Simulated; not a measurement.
# Ta2O5 (I4/mmm): a series of runs

Runs on Ta2O5. Level: PBEsol. Tasks: band structure.

Program: an electronic-structure code. These are calculated values, not measurements. Logs are shortened: lines on timing, memory, paths and dates and some standing lists are left out, and cuts for length are marked.

**1. The crystal as given**

It takes space group I4/mmm (No. 139, tetragonal). Conventional cell: a = 5.303 Å, b = 5.303 Å, c = 9.587 Å, α = 90.00°, β = 90.00°, γ = 90.00°. Ta (site symmetry 4mm) is surrounded by 5 O at 1.90 to 1.94 Å. Around O (site symmetry 2/m) lie 2 Ta at 1.94 Å. Around O (site symmetry 4/mmm) lie 2 Ta at 1.90 Å.

The cell comes from a database or a generator and needn't be the stable form of this composition.

**2. Band structure, PBEsol**

Contents of input.yaml:

```yaml
crystal:
  lattice:
    - [-2.651726, 2.651726, 4.793525]
    - [2.651726, -2.651726, 4.793525]
    - [2.651726, 2.651726, -4.793525]
  atoms:
    - { symbol: Ta, position: [0.801911, 0.801911, 0.0] }
    - { symbol: Ta, position: [0.198089, 0.198089, 0.0] }
    - { symbol: O, position: [0.5, 0.5, 0.5] }
    - { symbol: O, position: [0.0, 0.0, 0.5] }
    - { symbol: O, position: [0.0, 0.5, 0.0] }
    - { symbol: O, position: [0.5, 0.0, 0.0] }
    - { symbol: O, position: [0.0, 0.0, 0.0] }
hamiltonian:
  xc: pbesol
  pseudopotentials: { kind: paw }
kpoints:
  mp_grid: { grid: [7, 7, 7] }
  band_path:
    path:
      - [[0.0, 0.0, 0.0], [0.5, -0.5, 0.0], [0.5, -0.5, 0.1530091155], [0.3265045578, -0.3265045578, 0.3265045578], [0.0, 0.0, 0.0], [0.5, 0.5, -0.5], [0.6734954422, 0.3265045578, -0.3265045578], [0.5, 0.0, 0.0], [0.75, -0.25, -0.25], [0.8469908845, 0.1530091155, -0.5], [0.5, 0.5, -0.5]]
      - [[0.5, -0.5, 0.0], [0.75, -0.25, -0.25]]
    npoints: 10
scf:
  occupations: { method: fermi_dirac, width: 0.05 }
  n_extra_bands: 17
output:
  forces: true
  stress: true
  eigenvalues: true
  fatbands: true
  write_density: true
  write_potential: true
  elf: true
  volumetric_format: npy
```

Potentials or basis: built-in PAW.

Launch:

```bash
$ dft run input.yaml --threads 4 --pin off --max-ram 11264MiB --backend cpu --events-out ev --progress --plain --runs-dir out
```

The program printed:

```text
Warning: RAYON_NUM_THREADS=4 ignored (pool sized by the plan → 4); use --threads N
scf.n_extra_bands = 17 over 28 filled bands (N_el = 56.0): the run solves 45 bands
Engine: dft, aarch64-unknown-linux-gnu
Pseudopotentials: kind: paw
Pseudopotential: Ta, paw, valence charge 13, recommended cutoff 420 eV (normal), Ta.paw
Pseudopotential: O, paw, valence charge 6, recommended cutoff 420 eV (normal), O.paw
Functional definition: PBEsol
  exchange = pbesol_x
  correlation = pbesol_c
Crystal: 7 atoms, lattice volume = 134.826 Å³
Basis set: ecut = 420 eV, 2625 PW (Γ), exchange–correlation on 90×90×90 points (8 copies of the dense FFT grid, shifted against one another)
Bands: 45, of which v1, the nominal top of the filled ones, is band 28 counted from 1 (27 counted from 0)
Symmetry: 16 space group operations
Space group: I4/mmm (ITA 139), of the structure as read, at distance tolerance 5.1e-5 Å
k-points: 40 of 343
Non-local potential: Ta, projectors of the file, l = 0: 3, l = 1: 2, l = 2: 2, l = 3: 1
Non-local potential: O, projectors of the file, l = 0: 2, l = 1: 2, l = 2: 1
PAW form: soft (Blöchl's): semilocal exchange-correlation on the pseudo side does not see the compensation charge
PAW frozen core: Ta, regenerated for the run's functional, and the local potential with it (the file was generated under x = pbe(κ = 0.804, μ = 0.2195149727645171), c = pbe(β = 0.06672455060314922))
PAW frozen core: O, regenerated for the run's functional, and the local potential with it (the file was generated under x = pbe(κ = 0.804, μ = 0.2195149727645171), c = pbe(β = 0.06672455060314922))
PAW one-centre angular grid: Ta, 590 points (default); XC on 64 Gauss nodes
PAW one-centre angular grid: O, 110 points (default); XC on 64 Gauss nodes
Initial density: superposition of atomic densities (neutral atoms: chi_scale 0, normalization atom), corrected by the library's trained network
Initial wavefunctions: pseudopotential atomic-orbital guess
Functional: x = pbesol(κ = 0.804, μ = 0.12345679012345678), c = pbesol(β = 0.046)
SCF iter   1: F=—  HF=-22423.531181 eV  |F-HF|=—  |Δ(HF+E_count)|=         —  Δρ=1.49e-2  dr2=2.49e-1  ethr=1.77e-3  ⟨swp⟩=6.0  Hψ=7415  notcnv=0  defer=173
preconditioner: auto → Resta (q_TF=auto, 2.357 Å⁻¹)  ε∞=3.1  [insulator: Δε(μ)=1.353 eV  Ē_g=13.912 eV  σ=0.050 eV  W_gap=1.00  n_scr=30 (ndim 8)  ℏωp=20.2 eV  f_vac=0.315  D(μ)=0.00/eV (n_scr^D=0)  ε∞_Penn≈3.1]
SCF iter   2: F=—  HF=-22423.490529 eV  |F-HF|=—  |Δ(HF+E_count)|=   4.07e-2  Δρ=6.24e-3  dr2=4.18e-2  ethr=4.46e-4  ⟨swp⟩=2.0  Hψ=3033  notcnv=0  defer=326
SCF iter   3: F=—  HF=-22423.481972 eV  |F-HF|=—  |Δ(HF+E_count)|=   8.56e-3  Δρ=1.64e-3  dr2=1.73e-3  ethr=7.46e-5  ⟨swp⟩=2.0  Hψ=2454  notcnv=0  defer=326
SCF iter   4: F=—  HF=-22423.484540 eV  |F-HF|=—  |Δ(HF+E_count)|=   2.57e-3  Δρ=3.03e-4  dr2=1.78e-4  ethr=3.09e-6  ⟨swp⟩=2.6  Hψ=2786  notcnv=0  defer=326
SCF iter   5: F=—  HF=-22423.484778 eV  |F-HF|=—  |Δ(HF+E_count)|=   2.38e-4  Δρ=3.11e-4  dr2=1.27e-4  ethr=3.18e-7  ⟨swp⟩=2.0  Hψ=2290  notcnv=0  defer=326
SCF iter   6: F=—  HF=-22423.484820 eV  |F-HF|=—  |Δ(HF+E_count)|=   4.16e-5  Δρ=7.27e-5  dr2=9.32e-6  ethr=2.27e-7  ⟨swp⟩=2.0  Hψ=2185  notcnv=0  defer=326
SCF iter   7: F=—  HF=-22423.485002 eV  |F-HF|=—  |Δ(HF+E_count)|=   1.83e-4  Δρ=1.87e-5  dr2=6.67e-7  ethr=1.66e-8  ⟨swp⟩=2.4  Hψ=2171  notcnv=0  defer=326
SCF iter   8: F=-22423.485003 eV  HF=-22423.485003 eV  |F-HF|=3.15e-8  |Δ(HF+E_count)|=   9.94e-7  Δρ=4.13e-6  dr2=2.42e-8  ethr=1.79e-10  ⟨swp⟩=15.8  Hψ=12977  notcnv=0
SCF 1 converged in 8 iterations: F = -22423.485003 eV  dr2 = 2.42e-8
NSCF: frozen V_eff on 112 k-points
SCF converged after 8 iterations
Free energy (F): -22423.485003 eV
Harris-Foulkes:  -22423.485003 eV  (|F-HF|=3.15e-8)
Internal energy: -22423.485003 eV  (E = F + TS)
E sigma→0 (E₀):  -22423.485003 eV
Fermi energy:    4.873791 eV
--- Per-component energies (eV) ---
  E_band       = -748.565160
  E_kinetic    = 1591.751932
  E_local      = -5736.625265  (includes V_loc(G=0)·N_el)
  E_nonlocal   = 276.447752
  E_hartree    = 2197.446103
  E_xc         = -791.049894
  E_vxc        = -865.223324  (∫ρ·V_xc dr)
  E_paw        = -17307.616023  (= ΣΔE_a)
  E_vpaw       = -409.816797  (= ΣTr[D̂ρ^β])
  E_aug_tail   = 0.012431  (compensation charges beyond the density's cutoff)
  E_ewald      = -2654.455770
  E_core_change = 0.603732  (= ΣΔE_core)
  E_smearing   = -0.000000  (= −TS)
  E_closure    = 0.000000  (closes the sum)
  Σ components = -22423.485003   (vs F -22423.485003, Δ=0.00e0)
--- Forces (eV/Å), atoms counted from 1 ---
  atom   1  Ta     0.00000000    -0.00000000     0.11727275
  atom   2  Ta    -0.00000000    -0.00000000    -0.11727275
  atom   3  O      0.00000000    -0.00000000     0.00000000
  atom   4  O      0.00000000     0.00000000    -0.00000000
  atom   5  O      0.00000000     0.00000000     0.00000000
  atom   6  O      0.00000000    -0.00000000    -0.00000000
  atom   7  O      0.00000000    -0.00000000     0.00000000
  max |Σ_I F_I| component: 4.16e-17 eV/Å
--- Stress (GPa, compression-positive) ---
       -4.747220       0.000000       0.000000
        0.000000      -4.747220      -0.000000
        0.000000      -0.000000      -2.904825
  P = ⅓ Tr σ = -4.1331 GPa (-41.331 kbar)
--- Band table (eV; the first three rows and the last of 40) ---
  k-point 0: bands = ["-64.3387", "-64.3372", "-31.1724", "-31.0775", "-30.9329", "-30.9329", "-30.8320", "-30.8320", "-14.4539", "-13.8146", "-13.3231", "-12.4268", "-12.4268", "-2.2251", "-2.1402", "-2.0836", "-1.2276", "-1.1036", "-1.1036", "0.8783", "0.8783", "0.8862", "2.0991", "2.0991", "2.5940", "2.8921", "2.8921", "4.0266", "5.6587", "5.9164", "5.9164", "6.5955", "8.3478", "10.0202", "10.0517", "10.4309", "10.4309", "11.1162", "12.5933", "14.7909", "15.3611", "15.3611", "15.4862", "15.9997", "16.0042"]
  k-point 1: bands = ["-64.3386", "-64.3373", "-31.1723", "-31.0789", "-30.9340", "-30.9117", "-30.8526", "-30.8311", "-14.4206", "-13.7359", "-13.2342", "-12.6824", "-12.4353", "-2.1760", "-2.1199", "-1.5809", "-1.1054", "-1.0189", "-0.9926", "0.4840", "0.8317", "0.8766", "1.7564", "2.0895", "2.3100", "2.4287", "2.6637", "3.8095", "5.9349", "6.3211", "6.5296", "6.7925", "8.6240", "9.6779", "9.9192", "10.4024", "10.6994", "10.9375", "12.5992", "13.8235", "14.9346", "15.3459", "15.5914", "15.7507", "15.8555"]
  k-point 2: bands = ["-64.3384", "-64.3376", "-31.1713", "-31.0804", "-30.9365", "-30.8991", "-30.8654", "-30.8290", "-14.3750", "-13.6205", "-13.1984", "-12.9066", "-12.4540", "-2.1759", "-2.1031", "-1.1987", "-1.1046", "-0.4097", "-0.3272", "-0.2934", "0.8414", "0.8698", "1.4591", "1.7173", "1.9441", "2.0753", "2.2966", "3.1452", "5.9610", "7.1983", "7.5341", "7.7646", "8.6832", "9.0701", "9.5479", "10.3484", "10.4675", "11.6337", "12.5517", "13.0032", "13.2294", "14.4571", "14.7550", "15.6207", "16.5053"]
  k-point 39: bands = ["-64.3383", "-64.3377", "-31.1671", "-31.0840", "-30.9314", "-30.9312", "-30.8336", "-30.8334", "-14.3050", "-13.9044", "-13.2825", "-12.5175", "-12.4809", "-2.0950", "-2.0600", "-1.9644", "-1.1349", "-0.2910", "-0.2521", "-0.2299", "-0.1270", "0.6098", "1.6221", "1.6681", "2.4563", "2.4776", "2.8237", "3.9262", "6.1153", "7.7379", "7.8717", "8.5848", "8.8183", "8.8956", "9.1457", "9.7356", "10.1766", "10.5268", "11.2029", "12.4331", "13.4916", "14.0939", "15.4545", "15.4821", "15.9908"]
```

Wall time 12 s (4 threads of Arm Neoverse V1, shared host); peak memory 0.7 GiB.

What came out:

```
Free energy             : -22423.4850 eV
Pressure                : -4.1 GPa
Largest force           : 0.117 eV/Å
Band gap on the k mesh  : 1.63 eV, direct
Band gap along the path : 1.63 eV, direct
```

Forces in eV/Å, atoms in the order of the input:
```
Ta   0.000  0.000  0.117
Ta   0.000  0.000 -0.117
O    0.000  0.000  0.000
O    0.000  0.000  0.000
O    0.000  0.000  0.000
O    0.000  0.000  0.000
O    0.000  0.000  0.000
```

Levels at the corners of the path, in eV from the valence-band top:
| point | band 24 | band 25 | band 26 | band 27 | band 28 | band 29 | band 30 | band 31 | band 32 | band 33 |
| --- | --- | --- | --- | --- | --- | --- | --- | --- | --- | --- |
| Γ | -1.93 | -1.43 | -1.13 | -1.13 | 0.00 | 1.63 | 1.89 | 1.89 | 2.57 | 4.32 |
| X | -2.33 | -2.16 | -2.15 | -2.13 | -1.97 | 1.94 | 3.78 | 3.83 | 4.57 | 4.65 |
| Y | -2.73 | -2.13 | -1.97 | -1.89 | -1.29 | 2.54 | 3.77 | 4.04 | 4.08 | 4.78 |
| S | -2.80 | -2.71 | -1.82 | -1.07 | -0.47 | 3.19 | 3.70 | 3.85 | 4.20 | 4.47 |
| Γ | -1.93 | -1.43 | -1.13 | -1.13 | 0.00 | 1.63 | 1.89 | 1.89 | 2.57 | 4.32 |
| Z | -2.24 | -1.48 | -1.18 | -1.18 | 0.00 | 1.74 | 3.69 | 3.69 | 4.76 | 4.90 |
| S1 | -2.80 | -2.71 | -1.82 | -1.07 | -0.47 | 3.19 | 3.70 | 3.85 | 4.20 | 4.47 |
| N | -2.64 | -2.56 | -2.00 | -0.80 | -0.78 | 2.94 | 3.57 | 4.00 | 4.04 | 4.45 |
| P | -2.41 | -2.15 | -2.15 | -2.10 | -2.10 | 2.70 | 2.70 | 4.10 | 4.57 | 4.65 |
| Y1 | -2.73 | -2.13 | -1.97 | -1.89 | -1.29 | 2.54 | 3.77 | 4.04 | 4.08 | 4.78 |
| Z | -2.24 | -1.48 | -1.18 | -1.18 | 0.00 | 1.74 | 3.69 | 3.69 | 4.76 | 4.90 |
| X | -2.33 | -2.16 | -2.15 | -2.13 | -1.97 | 1.94 | 3.78 | 3.83 | 4.57 | 4.65 |
| P | -2.41 | -2.15 | -2.15 | -2.10 | -2.10 | 2.70 | 2.70 | 4.10 | 4.57 | 4.65 |

Caveat: the pressure holds a Pulay correction of +0.5 GPa for the finite cutoff; spin-orbit coupling is left out, which moves the levels of the heavy elements; the PAW data sets come from PBE, with cores solved anew for the run's functional, which leaves a small shift of forces and pressure. A hybrid or GW would open this gap; PBEsol tends to underestimate it.

**3. Band structure, PBEsol, spin-orbit coupling, no magnetisation**

Edit input.yaml of step 2 so:

```diff
@@ -15,3 +15,6 @@
   xc: pbesol
-  pseudopotentials: { kind: paw }
+  pseudopotentials: { kind: paw_fr }
+magnetization:
+  noncollinear: true
+  spin_orbit: true
 kpoints:
@@ -30,6 +33,2 @@
   eigenvalues: true
-  fatbands: true
-  write_density: true
-  write_potential: true
-  elf: true
-  volumetric_format: npy
+  fatbands: false
```

Potentials or basis: built-in PAW.

Launch:

```bash
$ dft run input.yaml --threads 4 --pin off --max-ram 11264MiB --backend cpu --events-out ev --progress --plain --runs-dir out
```

Run time: 96 s. Hardware: 4 threads of Arm Neoverse V1, shared host; peak memory 1.5 GiB.

It converged, with:

```yaml
Free_energy: -22467.6787 eV
Pressure: -4.4 GPa
Largest_force: 0.101 eV/Å
Band_gap_on_the_k_mesh: 1.55 eV, direct
Band_gap_along_the_path: 1.55 eV, direct
```

Forces on the atoms (eV/Å):
```
Ta   0.000  0.000  0.101
Ta   0.000  0.000 -0.101
O    0.000  0.000  0.000
O    0.000  0.000  0.000
O    0.000  0.000  0.000
O    0.000  0.000  0.000
O    0.000  0.000  0.000
```

Stress tensor (GPa, compression positive):
```
-4.99  0.00  0.00
 0.00 -4.99  0.00
 0.00  0.00 -3.08
```

Levels at the corners of the path, in eV from the valence-band top:
| point | band 53 | band 54 | band 55 | band 56 | band 57 | band 58 | band 59 | band 60 |
| --- | --- | --- | --- | --- | --- | --- | --- | --- |
| Γ | -1.11 | -1.11 | 0.00 | 0.00 | 1.55 | 1.55 | 1.69 | 1.69 |
| X | -2.09 | -2.09 | -1.96 | -1.96 | 1.92 | 1.92 | 3.75 | 3.75 |
| Y | -1.88 | -1.88 | -1.29 | -1.29 | 2.51 | 2.51 | 3.71 | 3.71 |
| S | -1.07 | -1.07 | -0.47 | -0.47 | 3.16 | 3.16 | 3.66 | 3.66 |
| Γ | -1.11 | -1.11 | 0.00 | 0.00 | 1.55 | 1.55 | 1.69 | 1.69 |
| Z | -1.16 | -1.16 | 0.00 | 0.00 | 1.72 | 1.72 | 3.53 | 3.53 |
| S1 | -1.07 | -1.07 | -0.47 | -0.47 | 3.16 | 3.16 | 3.66 | 3.66 |
| N | -0.80 | -0.80 | -0.78 | -0.78 | 2.87 | 2.87 | 3.56 | 3.56 |
| P | -2.11 | -2.11 | -2.04 | -2.04 | 2.59 | 2.59 | 2.77 | 2.77 |
| Y1 | -1.88 | -1.88 | -1.29 | -1.29 | 2.51 | 2.51 | 3.71 | 3.71 |
| Z | -1.16 | -1.16 | 0.00 | 0.00 | 1.72 | 1.72 | 3.53 | 3.53 |
| X | -2.09 | -2.09 | -1.96 | -1.96 | 1.92 | 1.92 | 3.75 | 3.75 |
| P | -2.11 | -2.11 | -2.04 | -2.04 | 2.59 | 2.59 | 2.77 | 2.77 |

Caveat: the pressure holds a Pulay correction of +0.5 GPa for the finite cutoff; the PAW data sets come from PBE, with cores solved anew for the run's functional, which leaves a small shift of forces and pressure. Expect the measured gap to be larger: semilocal functionals such as PBEsol lack the derivative discontinuity.
